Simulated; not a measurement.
Runs of the program on InTe. The structure is cubic, space group Fm-3m (No. 225). The conventional cell has a = 6.160 Å, b = 6.160 Å, c = 6.160 Å, α = 90.00°, β = 90.00°, γ = 90.00°. Te (site symmetry m-3m) is surrounded by 6 In at 3.08 Å. In (site symmetry m-3m) is surrounded by 6 Te at 3.08 Å.

| task | level | potentials or basis | spin | cell | k mesh | cutoff (eV) | smearing | basis error allowed | mesh quality | gap on the mesh (eV) | pressure (GPa) | moment (μB) |
| --- | --- | --- | --- | --- | --- | --- | --- | --- | --- | --- | --- | --- |
| relaxation of the atoms | Slater exchange only | all-electron LAPW, point nuclei | off | atoms relaxed from: cell strained at random at fixed volume | 6 × 6 × 6 | - | fermi-dirac 0.05 eV | 0.0005 eV/atom | not flagged | - | 2.0 | - |
| single point | PBEsol+D3(BJ)+ATM | all-electron PAW datasets made for the crystal | collinear, random start | as given | 8 × 8 × 8 | 240 | fermi-dirac 0.1 eV | - | not flagged | none | -1.8 | 0.00 |
| single point | r2SCAN+rVV10 | all-electron PAW datasets made for the crystal | collinear, program default start | as given | 8 × 8 × 8 | 240 | fermi-dirac 0.05 eV | - | not flagged | none | 0.9 | 0.00 |
| single point | PBE | all-electron LAPW, scalar-relativistic | off | as given | 4 × 4 × 4 | 183 | fermi-dirac 0.03 eV | 0.002 eV/atom | coarse | none | (a) | - |

Estimate the missing entries.

(a) 2.5.

Caveats: some runs use coarse meshes; pairwise dispersion overbinds metals, which lowers pressure and volume (some runs); the relaxation stopped at its first step, so nothing moved (some runs); the starting moments weren't kept (some runs).

A k mesh can miss the band edges, and the runs leave out spin-orbit coupling on In, Te.

A gap of «none» marks a metal or a gap under the smearing width.

The runs don't all hold the same shells in valence.

Cost: 4 timed runs behind this (inputs of 2 atoms) took 2.8 to 38 s of wall time each, on one thread of Arm Neoverse V1 or Intel Xeon Platinum 8259CL (Skylake/Cascade Lake). For example: PBE single point, 2.8 s. Launch command: `dft run input.yaml --threads 1 --pin off --max-ram 2560MiB --backend cpu --events-out ev --progress --plain --runs-dir out`. The hosts were shared, and the program was a development build.
